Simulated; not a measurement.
## Cr2B: a prediction, then the measurements

Theory: DFT PBE, scalar-relativistic, plane waves, PAW.

Plane waves to 420 eV, a k mesh through Γ of 12×12×12 on the computed 6-atom cell and Gaussian smearing (0.10 eV); no spin polarisation.

Relaxed structure:

```yaml
crystal:
  lattice:
    - [-2.56693, 2.56693, 2.13777]
    - [2.56693, -2.56693, 2.13777]
    - [2.56693, 2.56693, -2.13777]
  atoms:
    - { symbol: Cr, position: [0.66594, 0.16594, 0.83188] }
    - { symbol: Cr, position: [0.16594, 0.33406, 0.50000] }
    - { symbol: Cr, position: [0.33406, 0.83406, 0.16812] }
    - { symbol: Cr, position: [0.83406, 0.66594, 0.50000] }
    - { symbol: B, position: [0.25000, 0.25000, 0.00000] }
    - { symbol: B, position: [0.75000, 0.75000, 0.00000] }
```

* Space group: I4/mcm (No. 140)
* Volume per atom: 9.39 Å³
* Formation energy from the elements' standard states (uncorrected): -0.378 eV/atom
* Kohn–Sham band gap: none (metal)
* Density of states at the Fermi level: 4.6 states/eV per cell
* Orbital (Löwdin) character within 0.5 eV of the Fermi level: Cr 3d 93 %
* Bader charge by site (e): Cr (4 in the cell) 0.51, B (2 in the cell) -1.02

A magnetic start lost its moments in a first run, so spin was left out; other magnetic orders weren't tried.

**Against measurements.**

Measured lattice constant a of Cr2B: 5.18 Å (a printed reference work (data compilation, original work of 1953)). This calculation gives 5.134 Å (-0.9 %). Measured lattice constant c of Cr2B: 4.316 Å (a printed reference work (data compilation, original work of 1953)). This calculation gives 4.276 Å (-0.9 %). The calculation is for 0 K without zero-point motion.

It was relaxed from a cell as deposited in COD. Löwdin shares on free-atom orbitals overweight diffuse shells.

Wall time of the runs with 6 atoms in the input, where recorded: PBE single point (2 runs), 29 s to 1.9 min each; PBE cell relaxation, 86 s. They ran on one thread of Intel Xeon at 2.7 GHz. Launch command: `dft run input.yaml --threads 1 --pin off --max-ram 2560MiB --backend cpu --events-out ev --progress --plain --runs-dir out`. Each time covers all that its run computed. The hosts were shared, and the program was a development build.
